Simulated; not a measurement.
**RbAlH₈N₄ — quadrupolar parameters**

The cell is a Materials Project structure (computed, not necessarily an observed phase).

```cif
data_RbAlH8N4
_symmetry_space_group_name_H-M 'P4/n:1'
_symmetry_Int_Tables_number 85
_cell_length_a 7.2469
_cell_length_b 7.2469
_cell_length_c 5.2668
_cell_angle_alpha 90.000
_cell_angle_beta 90.000
_cell_angle_gamma 90.000
loop_
_atom_site_label
_atom_site_type_symbol
_atom_site_symmetry_multiplicity
_atom_site_Wyckoff_symbol
_atom_site_fract_x
_atom_site_fract_y
_atom_site_fract_z
Rb Rb 2 c 0.0000 0.5000 0.2301
Al Al 2 a 0.5000 0.5000 0.0000
H5 H 8 g 0.8183 0.9649 0.3991
H13 H 8 g 0.7151 0.8276 0.1961
N N 8 g 0.8309 0.9031 0.2269
```

One atom of each set is listed.

Level of theory: DFT, r2SCAN, plane waves and PAW, scalar-relativistic, 500 eV cutoff, Γ-centred 4×4×5 k-points, Fermi–Dirac smearing 0.02 eV.

C_Q = eQV_zz/h, which is 24.18 MHz for Q = 1 b and V_zz = 10²¹ V/m²; η = (V_xx − V_yy)/V_zz.

Rb-85: I = 5/2, Q = 276.0 mb; ²⁷Al: I = 5/2, Q = 146.6 mb; H-2: I = 1, Q = 2.858 mb; N-14: I = 1, Q = 20.44 mb. Nuclear quadrupole moments: year-2017 set (Pyykkö).

Q: Give the quadrupolar parameters of the distinct sites.

A: 

```
site  atoms                                              first shell  V_zz (10²¹ V/m²)     η  C_Q (MHz)
  Rb      2                                      12 N at 3.17–3.80 Å              5.75  0.00       38.4
  Al      2                                            4 N at 1.85 Å             -0.86  0.00      -3.06
  H5      8                                            1 N at 1.02 Å              3.74  0.14      0.258
 H13      8                                            1 N at 1.01 Å              3.72  0.12      0.257
   N      8  2 H at 1.01–1.02 Å, 1 Al at 1.85 Å; also 1 Rb at 3.17 Å             -7.01  0.73      -3.47
```

An axis of threefold or higher order runs through Rb and Al, so V_zz lies along it and η is zero. At H5 and H13 V_zz points along its bond to N (within 2°) in each case. 

Without spin–orbit coupling (the program notes it for Rb) the gradients can shift by some per cent, and by up to a factor of two, as the program warns. With these PAW files V_zz is typically within 2 to 3 % of all-electron values, but misses above 10 % occur on Al.

The run behind this (28 atoms in its input) needed 69 s on one thread of Intel Xeon Platinum 8259CL (Skylake/Cascade Lake). The command was `dft run input.yaml --threads 1 --pin off --max-ram 2560MiB --backend cpu --events-out ev --progress --plain --runs-dir out`. The host was shared, so the time is rough. The program was a development build.
